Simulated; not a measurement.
## Field gradients of SrHfO₃ from run to run

Cell of run 1: a Materials Project structure (computed, not necessarily an observed phase), atoms as given.

```
Sr Hf O
1.0
     4.05570   -4.10025    0.00000
     4.05570    4.10025    0.00000
     0.00000    0.00000    8.15933
Sr Hf O
4 4 12
Direct
  0.99051 0.00949 0.75000
  0.00949 0.99051 0.25000
  0.49338 0.50662 0.75000
  0.50662 0.49338 0.25000
  0.50000 0.00000 0.00000
  0.50000 0.00000 0.50000
  0.00000 0.50000 0.00000
  0.00000 0.50000 0.50000
  0.96052 0.45364 0.75000
  0.03948 0.54636 0.25000
  0.45364 0.96052 0.25000
  0.54636 0.03948 0.75000
  0.21901 0.78099 0.54185
  0.78099 0.21901 0.04185
  0.78099 0.21901 0.45815
  0.21901 0.78099 0.95815
  0.28302 0.28302 0.00000
  0.71698 0.71698 0.50000
  0.71698 0.71698 0.00000
  0.28302 0.28302 0.50000
```

Atoms are numbered from 1 in the order listed; like atoms form one site, named after its first atom.

All runs are DFT with the program (plane waves and PAW, scalar-relativistic unless spin–orbit coupling is named, Γ-centred meshes, Fermi–Dirac smearing where given) in this cell.

Run 1: PBE, atoms as given; 420 eV, 4×4×3 k-points, smearing 0.02 eV.
Run 2: r2SCAN, atoms as given; 500 eV, 4×4×3 k-points, smearing 0.02 eV.
Run 3: PBE with spin–orbit coupling, atoms as given; 420 eV, 4×4×3 k-points, smearing 0.02 eV.

| run | Sr1 V_zz (η) | Sr3 V_zz (η) | Hf V_zz (η) | O9 V_zz (η) | O17 V_zz (η) |
| --- | --- | --- | --- | --- | --- |
| 1 | -7.98 (0.53) | -1.77 (0.97) | -1.43 (0.03) | 0.78 (0.72) | -0.97 (0.32) |
| 2 | -8.29 (0.53) | 1.88 (0.96) | -1.53 (0.10) | 0.77 (0.65) | -0.94 (0.31) |
| 3 | ? | ? | ? | ? | ? |

V_zz in 10²¹ V/m²; 5 of the 6 sets of like atoms are followed.

**Question.** Estimate the row of run 3.

**Answer.** Sr1: -7.98 (0.53); Sr3: -1.77 (0.97); Hf: -1.43 (0.02); O9: 0.75 (0.64); O17: -0.91 (0.34). It lies nearest to run 1, from whose tensors on these sites it differs by 0.06 at most (largest principal value of the difference, on O17). Taken one at a time, the functional (r2SCAN with its higher cutoff) moves the tensors on these sites by up to 0.31 (largest principal value of the change, on Sr1), spin–orbit coupling by 0.06 (O17). On some sites the largest principal value moves to another axis from run to run, and the sign of V_zz can flip with it. On Sr3 η is near 1, so the change of sign is little more than a relabelling of axes.

The cell isn't the equilibrium one in runs 1, 3 (calculated pressure 6, 6 GPa), and the entry's cell may itself be off.

Run times: 3 timed runs behind this (inputs of 20 atoms) took 50 s to 11 min of wall time each, on one thread of Arm Neoverse V2. Launch command: `dft run input.yaml --threads 1 --pin off --max-ram 3072MiB --backend cpu --events-out ev --progress --plain --runs-dir out`. The hosts were shared with other jobs. The program was a development build.
